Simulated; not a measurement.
MgPd: all-electron results

```xyz
2
Lattice="3.1600 0.0000 0.0000 0.0000 3.1600 0.0000 0.0000 0.0000 3.1600" Properties=species:S:1:pos:R:3 pbc="T T T"
Mg    0.0000    0.0000    0.0000
Pd    1.5800    1.5800    1.5800
```

Atoms are numbered in the order listed.

Conventional cell: a = 3.160 Å, b = 3.160 Å, c = 3.160 Å, α = 90.00°, β = 90.00°, γ = 90.00°. Mg (atom 1) is surrounded by 8 Pd at 2.74 Å. Pd (atom 2) has 8 Mg at 2.74 Å as nearest neighbours.

The cell is COD entry 1538006, as deposited and not checked against the literature; nothing was relaxed.

Spin polarisation is left out, and whether a magnetic state lies lower isn't shown here.

All numbers are computed: DFT, PBE, all-electron LAPW, scalar-relativistic; DFT, PBE, PAW with the program's default frozen-core files, scalar-relativistic.

For LAPW: a Γ-centred 12×12×12 k mesh, Fermi–Dirac smearing of 0.03 eV, basis error target 1 meV/atom, no spin polarisation. PAW takes a cutoff of 420 eV at this cell. The runs share mesh, smearing and spin set-up. Values come from LAPW unless marked.

| Quantity | Value |
| --- | --- |
| Pressure at this cell | 2.37 GPa |
| Band gap | none: bands cross the Fermi level, a metal |
| Density of states at the Fermi level (0.2 eV bin) | 0.87 states/eV per cell |
| Löwdin charges (with 0.81 e of the cell spilling out of the atomic basis, so their sizes and signs hang on that basis) | Mg1 0.54, Pd2 0.27 e |
| Bader charges (from the PAW run) | Mg1 +1.53, Pd2 -1.53 e |
| Volume per atom | 106.5 bohr³ |

Of two timed runs behind this (inputs of 2 atoms), the shorter took 9.4 s of wall time and the longer 14 s, on one thread (processor not recorded). The program was a development build.
